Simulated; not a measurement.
This Ti3AlC2 structure is the end of a relaxation. The cell was found from a structure generator's guess, not taken from experiment.

All numbers below come from DFT PBE, scalar-relativistic, plane waves, PAW. Cutoff 420 eV, Γ-centred mesh, Gaussian smearing, no spin polarisation.

```yaml
crystal:
  lattice:
    - [4.76141, 0.00000, 0.00000]
    - [-2.38071, 4.12350, 0.00000]
    - [0.00000, 0.00000, 5.02022]
  atoms:
    - { symbol: Ti, position: [0.50000, 0.00000, 0.50000] }
    - { symbol: Ti, position: [0.00000, 0.50000, 0.50000] }
    - { symbol: Ti, position: [0.50000, 0.50000, 0.50000] }
    - { symbol: Al, position: [0.00000, 0.00000, 0.00000] }
    - { symbol: C, position: [0.00000, 0.00000, 0.36270] }
    - { symbol: C, position: [0.00000, 0.00000, 0.63730] }
```

The zero of energy is the elements' standard structures at the same level; no fitted shifts are applied.

(1) Find its symmetry and describe it.

(2) How far does it lie from the elements in energy?

(3) Is it a metal?

Answers

(1) P6/mmm (No. 191). Conventional cell: a = 4.761 Å, c = 5.020 Å. Ti has 4 Ti at 2.38 Å and 4 C at 2.48 Å; around Al lie 2 C at 1.82 Å; C is surrounded by 1 C at 1.38 Å, 1 Al at 1.82 Å and 6 Ti at 2.48 Å.

(2) +0.74 eV/atom. The separate elements lie lower, so it is unstable against them.

(3) Yes, bands cross the Fermi level on the 12×12×8 mesh.

The last run used a 12×12×8 mesh (in the run's order of axes) for its 6-atom cell and Gaussian smearing of 0.10 eV. The reference form of C is held partly by dispersion forces, which this level lacks. A structure relaxed within its symmetry needn't be a true minimum. Another cell of Ti3AlC2 relaxed alike, in P6_3/mmc (a cell as deposited in COD), lies 1.52 eV/atom lower, so this cell isn't the stable form at this level.

Wall-clock times, where recorded: PBE single point (2 runs, 6 atoms), 5.8 to 18 s each; PBE cell relaxation (3 runs, 6 to 12 atoms), 72 s to 1.8 min each. They ran on one thread of Arm Neoverse V2. Launch command: `dft run input.yaml --threads 1 --pin off --max-ram 2560MiB --backend cpu --events-out ev --progress --plain --runs-dir out`. Each time covers all that its run computed. The hosts were shared, and the program was a development build.
